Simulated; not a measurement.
# TaN: single point with PBE

The system is TaN.

```
Ta N
1.0
     3.04800    0.00000    0.00000
    -1.52400    2.63965    0.00000
     0.00000    0.00000    4.91800
Ta N
2 2
Direct
  0.00000 0.00000 0.00000
  0.00000 0.00000 0.50000
  0.33333 0.66667 0.25000
  0.66667 0.33333 0.75000
```

```
Program             : unnamed code
Task                : single point
Functional          : PBE
Potentials or basis : built-in PAW
Cutoff              : 420 eV (not typed: the program's choice for these potentials)
k mesh              : 10 × 10 × 6
Occupations         : fermi-dirac, width 0.05 eV
Spin                : no spin polarisation
```

```
Pressure               : 59.4 GPa
Band gap on the k mesh : none (metal or under the smearing width)
```

Stress tensor (GPa, compression positive):
```
 32.04   0.00   0.00
  0.00  32.04   0.00
  0.00   0.00 114.26
```

Levels at points of the mesh, in eV from the Fermi level:
| k point | band 16 | band 17 | band 18 | band 19 | band 20 | band 21 |
| --- | --- | --- | --- | --- | --- | --- |
| (0.00, 0.00, 0.00) | -3.61 | -3.59 | -1.81 | -1.81 | -0.58 | -0.58 |
| (0.00, 0.00, -0.50) | -6.35 | 0.06 | 0.06 | 0.06 | 0.06 | 0.07 |
| (0.00, -0.50, 0.00) | -5.12 | -4.35 | 0.27 | 1.57 | 2.44 | 3.91 |
| (0.00, -0.50, -0.50) | -6.05 | -1.51 | -1.51 | 3.02 | 3.02 | 3.35 |

Wall time 4.3 s on 2 threads of Intel(R) Xeon(R) Processor @ 2.50GHz (Skylake/Cascade Lake), on a shared host, peak memory 0.38 GiB.

Caveat: the pressure on the cell as given is tens of GPa; the pressure holds a Pulay correction of +0.6 GPa for the finite cutoff. The run has no spin-orbit coupling, so splittings on Ta are missing.
